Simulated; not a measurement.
# Step by step: CaGaSiH, 20 steps of 0.5 fs from 300 K

The calculation used an electronic-structure code, DFT, PBE, all-electron LAPW, scalar-relativistic.

Command: `dft run input.yaml --threads 2 --pin off --max-ram 6144MiB --backend cpu --events-out ev --progress --plain --runs-dir out` The run took 7.6 min on 2 threads of Arm Neoverse V1, on a shared host, peak memory 0.61 GiB.

```yaml
crystal:
  lattice:
    - [4.0911, 0.0, 0.0]
    - [-2.04555, 3.5429965294, 0.0]
    - [0.0, 0.0, 4.7628]
  atoms:
    - { symbol: Ca, position: [0.3333333333, 0.6666666667, 0.0] }
    - { symbol: Ga, position: [0.0, 0.0, 0.5568] }
    - { symbol: Si, position: [0.6666666667, 0.3333333333, 0.4337] }
    - { symbol: H, position: [0.0, 0.0, 0.925] }
kpoints:
  mp_grid: { grid: [5, 5, 4] }
scf:
  occupations: { method: fermi_dirac, width: 0.08 }
hamiltonian:
  xc: pbe
  pseudopotentials: { kind: all_electron, lapw: { basis_error: 0.001 } }
output:
  forces: true
  stress: true
md:
  timestep: 0.5
  n_steps: 20
  ensemble: nve
  temperature: 300
  initial_velocities: maxwell_boltzmann
  seed: 166785
```

The cell comes from COD entry 4124017, which wasn't checked; take it as a given geometry.

Each frame lists Cartesian positions (Å) and forces (eV/Å). Free energies count from the first step, -79323.9265 eV.

Step 0 (t = 0.0 fs): E = 0.0 meV, T = 300 K, conserved energy 0.0 meV

```
Ca    0.0000    2.3620    0.0000     0.000   0.000   0.002
Ga    0.0000    0.0000    2.6519     0.000   0.000  -0.033
Si    2.0455    1.1810    2.0656     0.000   0.000   0.003
H     0.0000    0.0000    4.4056     0.000   0.000   0.029
```

Step 1 (t = 0.5 fs): E = +0.1 meV, T = 300 K, conserved energy 0.0 meV

```
Ca   -0.0004    2.3621   -0.0016    -0.006  -0.008   0.008
Ga   -0.0003   -0.0005    2.6520     0.012   0.014  -0.018
Si    2.0471    1.1824    2.0677    -0.025  -0.026  -0.001
H    -0.0089   -0.0089    4.4100     0.020   0.019   0.011
```

Step 2 (t = 1.0 fs): E = +0.8 meV, T = 298 K, conserved energy 0.0 meV

```
Ca   -0.0008    2.3622   -0.0033    -0.013  -0.016   0.014
Ga   -0.0005   -0.0010    2.6520     0.024   0.028  -0.003
Si    2.0487    1.1838    2.0698    -0.050  -0.051  -0.004
H    -0.0178   -0.0177    4.4145     0.040   0.039  -0.007
```

Step 3 (t = 1.5 fs): E = +2.0 meV, T = 295 K, conserved energy 0.0 meV

```
Ca   -0.0012    2.3624   -0.0049    -0.021  -0.024   0.020
Ga   -0.0008   -0.0015    2.6520     0.035   0.042   0.012
Si    2.0502    1.1852    2.0718    -0.074  -0.077  -0.007
H    -0.0266   -0.0264    4.4189     0.061   0.058  -0.025
```

Step 4 (t = 2.0 fs): E = +3.7 meV, T = 291 K, conserved energy 0.0 meV

```
Ca   -0.0016    2.3625   -0.0065    -0.030  -0.032   0.026
Ga   -0.0010   -0.0021    2.6521     0.046   0.056   0.027
Si    2.0518    1.1866    2.0739    -0.099  -0.102  -0.010
H    -0.0352   -0.0350    4.4233     0.082   0.078  -0.043
```

Step 5 (t = 2.5 fs): E = +5.8 meV, T = 285 K, conserved energy 0.0 meV

```
Ca   -0.0021    2.3626   -0.0081    -0.038  -0.040   0.032
Ga   -0.0013   -0.0026    2.6521     0.057   0.070   0.041
Si    2.0533    1.1880    2.0760    -0.122  -0.127  -0.014
H    -0.0437   -0.0433    4.4276     0.104   0.097  -0.059
```

Step 6 (t = 3.0 fs): E = +8.4 meV, T = 278 K, conserved energy 0.0 meV

```
Ca   -0.0025    2.3627   -0.0098    -0.048  -0.048   0.039
Ga   -0.0016   -0.0031    2.6522     0.068   0.083   0.054
Si    2.0548    1.1894    2.0781    -0.145  -0.152  -0.018
H    -0.0519   -0.0515    4.4317     0.125   0.116  -0.075
```

Step 7 (t = 3.5 fs): E = +11.5 meV, T = 270 K, conserved energy 0.0 meV

```
Ca   -0.0029    2.3629   -0.0114    -0.057  -0.055   0.046
Ga   -0.0018   -0.0036    2.6522     0.078   0.097   0.067
Si    2.0563    1.1908    2.0801    -0.168  -0.176  -0.022
H    -0.0597   -0.0594    4.4357     0.147   0.135  -0.090
```

Step 8 (t = 4.0 fs): E = +14.8 meV, T = 262 K, conserved energy 0.0 meV

```
Ca   -0.0033    2.3630   -0.0130    -0.067  -0.063   0.052
Ga   -0.0021   -0.0041    2.6522     0.088   0.111   0.078
Si    2.0578    1.1921    2.0822    -0.190  -0.200  -0.026
H    -0.0673   -0.0669    4.4394     0.169   0.152  -0.104
```

Step 9 (t = 4.5 fs): E = +18.4 meV, T = 253 K, conserved energy 0.0 meV

```
Ca   -0.0037    2.3631   -0.0146    -0.077  -0.071   0.059
Ga   -0.0023   -0.0046    2.6523     0.099   0.125   0.089
Si    2.0593    1.1935    2.0843    -0.211  -0.224  -0.031
H    -0.0744   -0.0741    4.4429     0.189   0.170  -0.117
```

Step 10 (t = 5.0 fs): E = +22.2 meV, T = 243 K, conserved energy 0.0 meV

```
Ca   -0.0042    2.3632   -0.0162    -0.087  -0.078   0.066
Ga   -0.0026   -0.0051    2.6523     0.109   0.139   0.099
Si    2.0608    1.1948    2.0863    -0.231  -0.247  -0.037
H    -0.0811   -0.0809    4.4462     0.210   0.186  -0.128
```

Step 11 (t = 5.5 fs): E = +26.1 meV, T = 233 K, conserved energy 0.0 meV

```
Ca   -0.0046    2.3633   -0.0179    -0.096  -0.085   0.073
Ga   -0.0028   -0.0056    2.6524     0.119   0.153   0.107
Si    2.0622    1.1961    2.0884    -0.251  -0.270  -0.042
H    -0.0873   -0.0873    4.4491     0.229   0.202  -0.138
```

Step 12 (t = 6.0 fs): E = +30.0 meV, T = 223 K, conserved energy 0.0 meV

```
Ca   -0.0051    2.3634   -0.0195    -0.105  -0.091   0.080
Ga   -0.0030   -0.0060    2.6525     0.129   0.167   0.115
Si    2.0636    1.1973    2.0904    -0.270  -0.292  -0.048
H    -0.0929   -0.0931    4.4516     0.247   0.216  -0.147
```

Step 13 (t = 6.5 fs): E = +33.9 meV, T = 213 K, conserved energy 0.0 meV

```
Ca   -0.0055    2.3635   -0.0211    -0.113  -0.097   0.087
Ga   -0.0033   -0.0065    2.6525     0.139   0.181   0.122
Si    2.0650    1.1986    2.0925    -0.289  -0.313  -0.055
H    -0.0980   -0.0985    4.4539     0.263   0.230  -0.153
```

Step 14 (t = 7.0 fs):

```
Ca   -0.0060    2.3636   -0.0227
Ga   -0.0035   -0.0070    2.6526
Si    2.0664    1.1998    2.0945
H    -0.1024   -0.1033    4.4557
```

Step 15 (t = 7.5 fs): E = +41.2 meV, T = 194 K, conserved energy 0.0 meV

```
Ca   -0.0064    2.3636   -0.0242    -0.126  -0.107   0.101
Ga   -0.0037   -0.0074    2.6526     0.159   0.209   0.131
Si    2.0678    1.2010    2.0966    -0.323  -0.354  -0.070
H    -0.1061   -0.1075    4.4572     0.291   0.252  -0.162
```

Step 16 (t = 8.0 fs): E = +44.5 meV, T = 185 K, conserved energy +0.1 meV

```
Ca   -0.0069    2.3637   -0.0258    -0.131  -0.111   0.107
Ga   -0.0039   -0.0079    2.6527     0.169   0.223   0.135
Si    2.0691    1.2022    2.0986    -0.339  -0.373  -0.078
H    -0.1092   -0.1111    4.4583     0.301   0.261  -0.164
```

Step 17 (t = 8.5 fs): E = +47.4 meV, T = 178 K, conserved energy +0.1 meV

```
Ca   -0.0074    2.3638   -0.0274    -0.135  -0.114   0.114
Ga   -0.0042   -0.0083    2.6528     0.179   0.237   0.137
Si    2.0704    1.2033    2.1006    -0.354  -0.391  -0.086
H    -0.1115   -0.1141    4.4590     0.309   0.269  -0.165
```

Step 18 (t = 9.0 fs): E = +49.9 meV, T = 171 K, conserved energy +0.1 meV

```
Ca   -0.0079    2.3638   -0.0290    -0.137  -0.116   0.121
Ga   -0.0044   -0.0088    2.6529     0.189   0.251   0.138
Si    2.0716    1.2044    2.1027    -0.368  -0.409  -0.096
H    -0.1131   -0.1164    4.4593     0.315   0.274  -0.163
```

Step 19 (t = 9.5 fs): E = +52.0 meV, T = 166 K, conserved energy +0.1 meV

```
Ca   -0.0083    2.3639   -0.0305    -0.137  -0.118   0.127
Ga   -0.0046   -0.0092    2.6530     0.200   0.265   0.138
Si    2.0729    1.2055    2.1047    -0.381  -0.425  -0.105
H    -0.1139   -0.1181    4.4592     0.318   0.278  -0.160
```

Step 20 (t = 10.0 fs): E = +53.6 meV, T = 162 K, conserved energy +0.1 meV

```
Ca   -0.0089    2.3639   -0.0321    -0.135  -0.119   0.134
Ga   -0.0047   -0.0096    2.6531     0.210   0.279   0.137
Si    2.0741    1.2065    2.1067    -0.394  -0.441  -0.115
H    -0.1140   -0.1191    4.4587     0.319   0.281  -0.156
```

Problem. Give the energy and forces of step 14.

Solution. E = +37.7 meV, T = 203 K, conserved energy 0.0 meV
```
Ca   -0.0060    2.3636   -0.0227    -0.120  -0.102   0.094
Ga   -0.0035   -0.0070    2.6526     0.149   0.195   0.127
Si    2.0664    1.1998    2.0945    -0.306  -0.334  -0.062
H    -0.1024   -0.1033    4.4557     0.278   0.242  -0.159
```

Problem. What is the mean temperature over the last 11 frames?

Solution. 197 K; so short a run of so small a cell isn't equilibrated.
